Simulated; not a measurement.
# MgCl2: a single-point run

Wanted: a converged single-point run for MgCl2, and a check of what comes out. The structure is shown as the input types it.

The COD entry's cell or inner coordinates are ideal or old and differ from later refinements, so a difference from it is no clean test against experiment.

Computed with an electronic-structure code (density functional or hybrid calculation with the settings of its input, plane waves (as first typed), unless a step's input says otherwise).

3 further runs of the same task are left out: 3 that didn't finish.

**1. The structure to begin with**

Symmetry: R-3m, No. 166, trigonal system. Conventional cell: a = 3.625 Å, b = 3.625 Å, c = 17.537 Å, α = 90.00°, β = 90.00°, γ = 120.00°. Mg (site symmetry -3m) is surrounded by 6 Cl at 2.50 Å. Cl (site symmetry 3m) has 3 Mg at 2.50 Å as nearest neighbours.

Coordinates:

```
Mg Cl
1.0
     1.81239    1.04639    5.84560
    -1.81239    1.04639    5.84560
     0.00000   -2.09277    5.84560
Mg Cl
1 2
Direct
  0.00000 0.00000 0.00000
  0.25536 0.25536 0.25536
  0.74464 0.74464 0.74464
```

**2. The calculation**

Contents of input.yaml:

```yaml
crystal:
  lattice:
    - [1.8123928753, 1.0463855144, 5.8455980591]
    - [-1.8123928753, 1.0463855144, 5.8455980591]
    - [0.0, -2.0927710289, 5.8455980591]
  atoms:
    - { symbol: Mg, position: [0.0, 0.0, 0.0] }
    - { symbol: Cl, position: [0.255356826, 0.255356826, 0.255356826] }
    - { symbol: Cl, position: [0.744643174, 0.744643174, 0.744643174] }
kpoints:
  mp_grid: { grid: [6, 6, 6] }
hamiltonian:
  xc: pbe
scf:
  occupations: { method: fixed }
  n_extra_bands: 4
  max_iter: 58
output:
  forces: true
  stress: true
  eigenvalues: true
basis:
  ecutwfc: 40
```

Run with:

```bash
dft run input.yaml --threads 4 --pin off --max-ram 3686MiB --backend cpu --events-out ev --progress --plain --runs-dir out
```

What happens when this is run?

The run converged and reported no error, with warnings (band overlap at count, cutoff below recommended, metallic iterate). It gives a pressure of -65 GPa and a largest force of 6.3 eV/Å, which is large.

The suspect setting: basis.ecutwfc is 40. The cutoff lies far under what these potentials need. The potentials' recommended cutoff is 420 eV.

To check: delete basis.ecutwfc (the default then holds).

Run times: of two timed runs behind this (inputs of 3 atoms), the shorter took 1.6 s of wall time and the longer 8.1 s, on 4 threads (processor not recorded). Among them: PBE single point, 8.1 s. The program was a development build.
